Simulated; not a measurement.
# SrHgPb: trial inputs

Aim: change settings of a sound input for SrHgPb at random, sound and unsound, see how each run ends, and step back from each failure until it runs.

Computed with an electronic-structure code (DFT PBE, scalar-relativistic, plane waves, PAW for the reference; the trials change it, as their inputs show, unless a step's input says otherwise).

5 further runs of the same task are left out: 1 for a known fault of the program, 3 that didn't finish, 1 set aside as unsound or not needed.

## Step 1: The structure to begin with

It takes space group P6_3mc (No. 186, hexagonal). The conventional cell has a = 5.056 Å, b = 5.056 Å, c = 8.304 Å, α = 90.00°, β = 90.00°, γ = 120.00°. Sr (site symmetry 3m) is surrounded by 6 Hg at 3.33 to 3.88 Å and 6 Pb at 3.42 to 3.76 Å. Hg (site symmetry 3m) has 4 Pb at 3.02 to 3.37 Å and 3 Sr at 3.33 Å as nearest neighbours. Pb (site symmetry 3m) is surrounded by 4 Hg at 3.02 to 3.37 Å and 3 Sr at 3.42 Å.

As a file:

```cif
data_structure
_symmetry_space_group_name_H-M 'P6_3mc'
_symmetry_Int_Tables_number 186
_cell_length_a 5.0557
_cell_length_b 5.0557
_cell_length_c 8.3036
_cell_angle_alpha 90.000
_cell_angle_beta 90.000
_cell_angle_gamma 120.000
_cell_volume 183.81
loop_
_atom_site_label
_atom_site_type_symbol
_atom_site_symmetry_multiplicity
_atom_site_Wyckoff_symbol
_atom_site_fract_x
_atom_site_fract_y
_atom_site_fract_z
_atom_site_occupancy
Sr1 Sr 2 a 0.00000 0.00000 0.16605 1
Hg1 Hg 2 b 0.33333 0.66667 0.97418 1
Pb1 Pb 2 b 0.33333 0.66667 0.37978 1
```

Source of the structure: the Materials Project (structure only). It is taken as it stands there.

## Step 2: Reference input and run

Input file input.yaml:

```yaml
crystal:
  lattice:
    - [5.0557208741, 0.0, 0.0]
    - [-2.5278604371, 4.3783827115, 0.0]
    - [0.0, 0.0, 8.30363516]
  atoms:
    - { symbol: Sr, position: [0.0, 0.0, 0.16604556] }
    - { symbol: Sr, position: [0.0, 0.0, 0.66604556] }
    - { symbol: Hg, position: [0.33333333, 0.66666667, 0.97417554] }
    - { symbol: Hg, position: [0.66666667, 0.33333333, 0.47417554] }
    - { symbol: Pb, position: [0.33333333, 0.66666667, 0.3797799] }
    - { symbol: Pb, position: [0.66666667, 0.33333333, 0.8797799] }
basis:
  ecutwfc: 420
kpoints:
  mp_grid: { grid: [3, 3, 2] }
hamiltonian:
  xc: pbe
scf:
  occupations: { method: gaussian, width: 0.1 }
output:
  forces: true
  stress: true
  eigenvalues: true
```

Launch:

```console
dft run input.yaml --threads 1 --pin off --max-ram 1331MiB --backend cpu --events-out ev --progress --plain --runs-dir out
```

The log of the run (excerpt; [...] marks lines left out):

```text
Warning: RAYON_NUM_THREADS=1 ignored (pool sized by the plan → 1); use --threads N
[...]
Pseudopotentials: kind: paw
Pseudopotential: Sr, paw, valence charge 10, recommended cutoff 420 eV (normal), Sr.paw
Pseudopotential: Hg, paw, valence charge 20, recommended cutoff 420 eV (normal), Hg.paw
Pseudopotential: Pb, paw, valence charge 14, recommended cutoff 420 eV (normal), Pb.paw
Functional definition: PBE
[...]
Crystal: 6 atoms, lattice volume = 183.808 Å³
Basis set: ecut = 420 eV, 3657 PW (Γ), exchange–correlation on 72×72×120 points (8 copies of the dense FFT grid, shifted against one another)
Bands: 53, of which v1, the nominal top of the filled ones, is band 44 counted from 1 (43 counted from 0)
Symmetry: 12 space group operations
Space group: P63mc (ITA 186), of the structure as read, at distance tolerance 5.7e-5 Å
k-points: 6 of 18
[...]
SCF iter   1: F=—  HF=-58530.817274 eV  |F-HF|=—  |Δ(HF+E_count)|=         —  Δρ=1.28e-3  dr2=3.86e-3  ethr=1.77e-3  ⟨swp⟩=10.2  Hψ=1493  notcnv=0
[...]
SCF iter   7: F=-58530.822018 eV  HF=-58530.822018 eV  |F-HF|=2.98e-10  |Δ(HF+E_count)|=   3.94e-8  Δρ=3.15e-6  dr2=2.14e-8  ethr=1.14e-10  ⟨swp⟩=10.0  Hψ=1486  notcnv=0
[...]
SCF converged after 7 iterations
Free energy (F): -58530.822018 eV
[...]
E sigma→0 (E₀):  -58530.816772 eV
Entropy (-TS):   -0.010491 eV (-1.749 meV/atom)
Fermi energy:    10.521500 eV
[...]
--- Forces (eV/Å), atoms counted from 1 ---
  atom   1  Sr     0.00000000     0.00000000     0.04697680
  atom   2  Sr     0.00000000    -0.00000000     0.04697680
  atom   3  Hg     0.00000000     0.00000000    -0.01387683
  atom   4  Hg    -0.00000000    -0.00000000    -0.01387683
  atom   5  Pb     0.00000000     0.00000000    -0.03308837
  atom   6  Pb    -0.00000000    -0.00000000    -0.03308837
[...]
--- Stress (GPa, compression-positive) ---
        2.386267       0.000000       0.000000
        0.000000       2.386267       0.000000
        0.000000       0.000000      -0.722158
  P = ⅓ Tr σ = 1.3501 GPa (13.501 kbar)
--- Band table (eV; the first three rows and the last of 6) ---
[...]
```

Wall time 8.8 s (1 thread of an x86-64 CPU, shared host); peak memory 0.42 GiB.

Result: -9755.1361 eV/atom at zero smearing, pressure 1.35 GPa, largest force 0.047 eV/Å and no gap on the mesh.

These settings were drawn at random to show what each does; none of the numbers is a converged property of the crystal. Energies are extrapolated to zero smearing. Many trials also carry a cap on SCF cycles, which stays when other changes are undone.

## Step 3: Trial 1

Input file input.yaml:

```yaml
crystal:
  lattice:
    - [5.0557208741, 0.0, 0.0]
    - [-2.5278604371, 4.3783827114, 0.0]
    - [0.0, 0.0, 8.30363516]
  atoms:
    - { symbol: Sr, position: [0.0, 0.0, 0.16604556] }
    - { symbol: Sr, position: [0.0, 0.0, 0.66604556] }
    - { symbol: Hg, position: [0.3333333333, 0.6666666667, 0.97417554] }
    - { symbol: Hg, position: [0.6666666667, 0.3333333333, 0.47417554] }
    - { symbol: Pb, position: [0.3333333333, 0.6666666667, 0.3797799] }
    - { symbol: Pb, position: [0.6666666667, 0.3333333333, 0.8797799] }
total_charge: -0.1
basis:
  ecutwfc: 160
kpoints:
  mp_grid: { grid: [3, 3, 2] }
hamiltonian:
  xc: blyp
scf:
  occupations: { method: gaussian, width: 0.1 }
  max_iter: 80
  convergence: { dr2_threshold: "1e-4 eV" }
output:
  forces: true
  stress: true
  eigenvalues: true
```

Launch:

```console
dft run input.yaml --threads 1 --pin off --max-ram 1331MiB --backend cpu --events-out ev --progress --plain --runs-dir out
```

The log of the run (excerpt; [...] marks lines left out):

```text
Warning: basis.ecutwfc = 160 eV is below the records' recommended 420 eV, and the density's cutoff is lower with it unless basis.ecutrho_ratio is high enough to keep the records' density cutoff: compare with a run at a higher cutoff
Warning: scf.convergence.dr2_threshold = 1e-4 eV is looser than this run's default, which is 1e-7 eV or tighter. The error in the forces grows as the threshold's square root, so leave the key out unless less accurate forces are enough
Warning: output.stress: scf.convergence.dr2_threshold = 1e-4 eV is looser than the 6e-10 eV advised for a printed stress (1e-10 eV for each atom of the cell: 6). What an SCF threshold leaves in a stress goes as its square root, and in the free energy as the threshold itself, and one [...]
Warning: RAYON_NUM_THREADS=1 ignored (pool sized by the plan → 1); use --threads N
[...]
Pseudopotentials: kind: paw
Pseudopotential: Sr, paw, valence charge 10, recommended cutoff 420 eV (normal), Sr.paw
Pseudopotential: Hg, paw, valence charge 20, recommended cutoff 420 eV (normal), Hg.paw
Pseudopotential: Pb, paw, valence charge 14, recommended cutoff 420 eV (normal), Pb.paw
Functional definition: BLYP
[...]
Crystal: 6 atoms, lattice volume = 183.808 Å³
[...]
Bands: 53, of which v1, the nominal top of the filled ones, is band 44 counted from 1 (43 counted from 0)
Symmetry: 12 space group operations
Space group: P63mc (ITA 186), of the structure as read, at distance tolerance 5.7e-5 Å
k-points: 6 of 18
[...]
SCF iter   1: F=—  HF=-58551.519474 eV  |F-HF|=—  |Δ(HF+E_count)|=         —  Δρ=2.04e-1  dr2=5.12e1  ethr=1.77e-3  ⟨swp⟩=8.8  Hψ=1335  notcnv=0
[...]
SCF iter   6: F=-58526.666643 eV  HF=-58526.666656 eV  |F-HF|=1.37e-5  |Δ(HF+E_count)|=   2.89e-5  Δρ=9.29e-5  dr2=2.60e-5  ethr=1.14e-7  ⟨swp⟩=6.0  Hψ=1361  notcnv=0
[...]
SCF converged after 6 iterations
Free energy (F): -58526.666643 eV
[...]
E sigma→0 (E₀):  -58526.665613 eV
Entropy (-TS):   -0.002060 eV (-0.343 meV/atom)
Fermi energy:    11.669128 eV
[...]
--- Forces (eV/Å), atoms counted from 1 ---
  atom   1  Sr    -0.00000000     0.00000000     0.11370039
  atom   2  Sr     0.00000000    -0.00000000     0.11370039
  atom   3  Hg    -0.00000000    -0.00000000    -0.76058720
  atom   4  Hg    -0.00000000     0.00000000    -0.76058720
  atom   5  Pb    -0.00000000    -0.00000000     0.64643421
  atom   6  Pb     0.00000000     0.00000000     0.64643421
[...]
--- Stress (GPa, compression-positive) ---
        5.325177      -0.000000      -0.000000
       -0.000000       5.325177      -0.000000
        0.000000       0.000000       2.928148
  P = ⅓ Tr σ = 4.5262 GPa (45.262 kbar)
--- Band table (eV; the first three rows and the last of 6) ---
[...]
```

Run time: 5 s. Hardware: 1 thread of an x86-64 CPU, shared host; peak memory 0.34 GiB.

The run converges in 6 SCF iterations on 6 irreducible k-points: pressure 4.53 GPa (with the neutralising background of the charged cell), largest force 0.761 eV/Å, no gap on the mesh. It warns that the cutoff lies under the recommended one; that the SCF threshold is loose for the forces; that the typed SCF threshold is loose for the stress. Forces of this functional on these PAW sets can be off by 10 %.

## Step 4: Trial 2

Input file input.yaml:

```yaml
crystal:
  lattice:
    - [5.0557208741, 0.0, 0.0]
    - [-2.5278604371, 4.3783827114, 0.0]
    - [0.0, 0.0, 8.30363516]
  atoms:
    - { symbol: Sr, position: [0.0, 0.0, 0.16604556] }
    - { symbol: Sr, position: [0.0, 0.0, 0.66604556] }
    - { symbol: Hg, position: [0.3333333333, 0.6666666667, 0.97417554] }
    - { symbol: Hg, position: [0.6666666667, 0.3333333333, 0.47417554] }
    - { symbol: Pb, position: [0.3333333333, 0.6666666667, 0.3797799] }
    - { symbol: Pb, position: [0.6666666667, 0.3333333333, 0.8797799] }
basis:
  ecutwfc: 420
kpoints:
  mp_grid: { kspacing: 0.65 }
hamiltonian:
  xc: pbe
scf:
  occupations: { method: gaussian, width: 0.1 }
  max_iter: 20
output:
  forces: true
  stress: true
  eigenvalues: true
  dos: {}
  polarization: {}
```

Launch:

```console
dft run input.yaml --threads 1 --pin off --max-ram 1331MiB --backend cpu --events-out ev --progress --plain --runs-dir out
```

The log of the run:

```text
Error: output.polarization with scf.occupations: <smearing|tetrahedron|explicit> — the Berry phase is that of a manifold of filled bands, the same in number at every k-point — a smearing, tetrahedron or explicit fill defines no such manifold; use scf.occupations.method: fixed on an insulating deck
```

Wall time 0.03 s (1 thread, shared host); peak memory 0.05 GiB.

The program refuses the input.

The trial was not followed further.

## Step 5: Trial 3

Input file input.yaml:

```yaml
crystal:
  lattice:
    - [5.0557208741, 0.0, 0.0]
    - [-2.5278604371, 4.3783827114, 0.0]
    - [0.0, 0.0, 8.30363516]
  atoms:
    - { symbol: Sr, position: [0.0, 0.0, 0.16604556] }
    - { symbol: Sr, position: [0.0, 0.0, 0.66604556] }
    - { symbol: Hg, position: [0.3333333333, 0.6666666667, 0.97417554] }
    - { symbol: Hg, position: [0.6666666667, 0.3333333333, 0.47417554] }
    - { symbol: Pb, position: [0.3333333333, 0.6666666667, 0.3797799] }
    - { symbol: Pb, position: [0.6666666667, 0.3333333333, 0.8797799] }
basis:
  ecutwfc: 30
kpoints:
  mp_grid: { grid: [3, 3, 2] }
hamiltonian:
  xc: pbe
scf:
  occupations: { method: gaussian, width: 0.1 }
  max_iter: 51
output:
  forces: true
  stress: true
  eigenvalues: true
```

Launch:

```console
dft run input.yaml --threads 1 --pin off --max-ram 1331MiB --backend cpu --events-out ev --progress --plain --runs-dir out
```

The log of the run (excerpt; [...] marks lines left out):

```text
Warning: basis.ecutwfc = 30 eV is below the records' recommended 420 eV, and the density's cutoff is lower with it unless basis.ecutrho_ratio is high enough to keep the records' density cutoff: compare with a run at a higher cutoff
Warning: RAYON_NUM_THREADS=1 ignored (pool sized by the plan → 1); use --threads N
[...]
Pseudopotentials: kind: paw
Pseudopotential: Sr, paw, valence charge 10, recommended cutoff 420 eV (normal), Sr.paw
Pseudopotential: Hg, paw, valence charge 20, recommended cutoff 420 eV (normal), Hg.paw
Pseudopotential: Pb, paw, valence charge 14, recommended cutoff 420 eV (normal), Pb.paw
Functional definition: PBE
[...]
Crystal: 6 atoms, lattice volume = 183.808 Å³
Basis set: ecut = 30 eV, 67 PW (Γ), exchange–correlation on 20×20×30 points (8 copies of the dense FFT grid, shifted against one another)
Bands: 53, of which v1, the nominal top of the filled ones, is band 44 counted from 1 (43 counted from 0)
Symmetry: 12 space group operations
[...]
k-points: 6 of 18
[...]
SCF iter   1: F=—  HF=-56640.848538 eV  |F-HF|=—  |Δ(HF+E_count)|=         —  Δρ=1.17e0  dr2=3.65e3  ethr=1.77e-3  ⟨swp⟩=1.0  Hψ=403  notcnv=0
[...]
SCF iter  10: F=-54007.083655 eV  HF=-54007.083655 eV  |F-HF|=6.39e-9  |Δ(HF+E_count)|=   3.05e-7  Δρ=1.68e-6  dr2=1.16e-8  ethr=1.14e-10  ⟨swp⟩=8.2  Hψ=1330  notcnv=0
[...]
SCF converged after 10 iterations
Free energy (F): -54007.083655 eV
[...]
E sigma→0 (E₀):  -54007.071975 eV
Entropy (-TS):   -0.023361 eV (-3.893 meV/atom)
Fermi energy:    28.149245 eV
[...]
--- Forces (eV/Å), atoms counted from 1 ---
  atom   1  Sr    -0.00000000     0.00000000     4.83596368
  atom   2  Sr    -0.00000000     0.00000000     4.83596368
  atom   3  Hg     0.00000000     0.00000000    20.48515997
  atom   4  Hg     0.00000000     0.00000000    20.48515997
  atom   5  Pb     0.00000000    -0.00000000   -25.24467057
  atom   6  Pb    -0.00000000     0.00000000   -25.24467057
[...]
--- Stress (GPa, compression-positive) ---
    -1617.324808       0.000000       0.000000
        0.000000   -1617.324808       0.000000
       -0.000000       0.000000   -1860.064017
  P = ⅓ Tr σ = -1698.2379 GPa (-16982.379 kbar)
--- Band table (eV; the first three rows and the last of 6) ---
[...]
```

Run time: 2.2 s. Hardware: 1 thread of an x86-64 CPU, shared host; peak memory 0.3 GiB.

The run converges in 10 SCF iterations on 6 irreducible k-points: energy 754 eV per atom above the reference, pressure -1698 GPa, largest force 25.245 eV/Å, no gap on the mesh. It warns that the cutoff lies under the recommended one; that the forces don't sum to zero.

## Step 6: Trial 4

Input file input.yaml:

```yaml
crystal:
  lattice:
    - [5.0557208741, 0.0, 0.0]
    - [-2.5278604371, 4.3783827114, 0.0]
    - [0.0, 0.0, 8.30363516]
  atoms:
    - { symbol: Sr, position: [0.0, 0.0, 0.16604556] }
    - { symbol: Sr, position: [0.0, 0.0, 0.66604556] }
    - { symbol: Hg, position: [0.3333333333, 0.6666666667, 0.97417554] }
    - { symbol: Hg, position: [0.6666666667, 0.3333333333, 0.47417554] }
    - { symbol: Pb, position: [0.3333333333, 0.6666666667, 0.3797799] }
    - { symbol: Pb, position: [0.6666666667, 0.3333333333, 0.8797799] }
basis:
  ecutwfc: "17 Ry"
kpoints:
  mp_grid: { grid: [3, 3, 2] }
hamiltonian:
  xc: pbesol
scf:
  occupations: { method: gaussian, width: 0.1 }
  n_extra_bands: 2
  max_iter: 300
output:
  forces: true
  stress: true
  eigenvalues: true
```

Launch:

```console
dft run input.yaml --threads 1 --pin off --max-ram 1331MiB --backend cpu --events-out ev --progress --plain --runs-dir out
```

The log of the run (excerpt; [...] marks lines left out):

```text
Warning: basis.ecutwfc = 231.296783090898 eV is below the records' recommended 420 eV, and the density's cutoff is lower with it unless basis.ecutrho_ratio is high enough to keep the records' density cutoff: compare with a run at a higher cutoff
Warning: RAYON_NUM_THREADS=1 ignored (pool sized by the plan → 1); use --threads N
scf.n_extra_bands = 2 over 44 filled bands (N_el = 88.0): the run solves 46 bands
[...]
Pseudopotentials: kind: paw
Pseudopotential: Sr, paw, valence charge 10, recommended cutoff 420 eV (normal), Sr.paw
Pseudopotential: Hg, paw, valence charge 20, recommended cutoff 420 eV (normal), Hg.paw
Pseudopotential: Pb, paw, valence charge 14, recommended cutoff 420 eV (normal), Pb.paw
Functional definition: PBEsol
[...]
Crystal: 6 atoms, lattice volume = 183.808 Å³
Basis set: ecut = 231.296783090898 eV, 1461 PW (Γ), exchange–correlation on 54×54×90 points (8 copies of the dense FFT grid, shifted against one another)
[...]
k-points: 6 of 18
[...]
SCF iter   1: F=—  HF=-57824.466285 eV  |F-HF|=—  |Δ(HF+E_count)|=         —  Δρ=3.49e-2  dr2=1.15e0  ethr=1.77e-3  ⟨swp⟩=5.7  Hψ=1092  notcnv=0
[...]
SCF iter   7: F=-57823.986867 eV  HF=-57823.986867 eV  |F-HF|=1.13e-8  |Δ(HF+E_count)|=  7.13e-10  Δρ=5.53e-6  dr2=6.50e-8  ethr=1.14e-10  ⟨swp⟩=6.2  Hψ=1256  notcnv=0
[...]
SCF converged after 7 iterations
Free energy (F): -57823.986867 eV
[...]
E sigma→0 (E₀):  -57823.980987 eV
Entropy (-TS):   -0.011761 eV (-1.960 meV/atom)
Fermi energy:    10.387284 eV
[...]
--- Forces (eV/Å), atoms counted from 1 ---
  atom   1  Sr    -0.00000000     0.00000000     0.04513288
  atom   2  Sr     0.00000000     0.00000000     0.04513288
  atom   3  Hg    -0.00000000     0.00000000     0.11220904
  atom   4  Hg     0.00000000     0.00000000     0.11220904
  atom   5  Pb    -0.00000000     0.00000000    -0.15731143
  atom   6  Pb     0.00000000    -0.00000000    -0.15731143
[...]
--- Stress (GPa, compression-positive) ---
        1.290391       0.000000      -0.000000
       -0.000000       1.290391      -0.000000
        0.000000      -0.000000      -2.922606
  P = ⅓ Tr σ = -0.1139 GPa (-1.139 kbar)
--- Band table (eV; the first three rows and the last of 6) ---
[...]
```

Wall time 5.3 s (1 thread of an x86-64 CPU, shared host); peak memory 0.35 GiB.

The run converges in 7 SCF iterations on 6 irreducible k-points: pressure -0.11 GPa, largest force 0.157 eV/Å, no gap on the mesh. It warns that the cutoff lies under the recommended one.

## Step 7: Trial 5

Input file input.yaml:

```yaml
crystal:
  lattice:
    - [5.0557208741, 0.0, 0.0]
    - [-2.5278604371, 4.3783827114, 0.0]
    - [0.0, 0.0, 8.30363516]
  atoms:
    - { symbol: Sr, position: [0.0, 0.0, 0.16604556] }
    - { symbol: Sr, position: [0.0, 0.0, 0.66604556] }
    - { symbol: Hg, position: [0.3333333333, 0.6666666667, 0.97417554] }
    - { symbol: Hg, position: [0.6666666667, 0.3333333333, 0.47417554] }
    - { symbol: Pb, position: [0.3333333333, 0.6666666667, 0.3797799] }
    - { symbol: Pb, position: [0.6666666667, 0.3333333333, 0.8797799] }
basis:
  ecutwfc: 0
  ecutrho_ratio: 12
kpoints:
  mp_grid: { grid: [3, 3, 1] }
hamiltonian:
  xc: pbe
scf:
  occupations: { method: gaussian, width: 0.1 }
  n_extra_bands: 0
  eigensolver: { kind: davidson, full_accuracy: true }
  max_iter: 30
  convergence: { dr2_threshold: "1e-10 eV" }
output:
  forces: true
  stress: true
  eigenvalues: true
```

Launch:

```console
dft run input.yaml --threads 1 --pin off --max-ram 1331MiB --backend cpu --events-out ev --progress --plain --runs-dir out
```

The log of the run:

```text
Error: invalid value for `basis.ecutwfc`: must be finite and > 0; got 0 eV
```

Run time: 0.26 s. Hardware: 1 thread, shared host; peak memory 0.08 GiB.

The program refuses the input.

## Step 8: Trial 5, with the wavefunction cutoff set back

Changes to input.yaml since step 7:

```diff
@@ -13,3 +13,3 @@
 basis:
-  ecutwfc: 0
+  ecutwfc: 420
   ecutrho_ratio: 12
```

Launch:

```console
dft run input.yaml --threads 1 --pin off --max-ram 1331MiB --backend cpu --events-out ev --progress --plain --runs-dir out
```

The log of the run:

```text
Error: inconsistent input (scf.n_extra_bands, scf.occupations.method): n_bands = 44 leaves no empty band above the 44 bands per channel that the deck's 88 electrons occupy, and the occupations search for the Fermi level (a smearing at a finite width, or tetrahedra): a level found among occupied bands alone can fill a metal as an insulator; raise scf.n_extra_bands until at least 45 bands are solved (omitted, it auto-derives to 53) (see scf.n_extra_bands in the input reference)
```

It took 0.31 s on 1 thread, shared host; peak memory 0.09 GiB.

The program refuses the input.

(Part 1 of 2 ends here.)
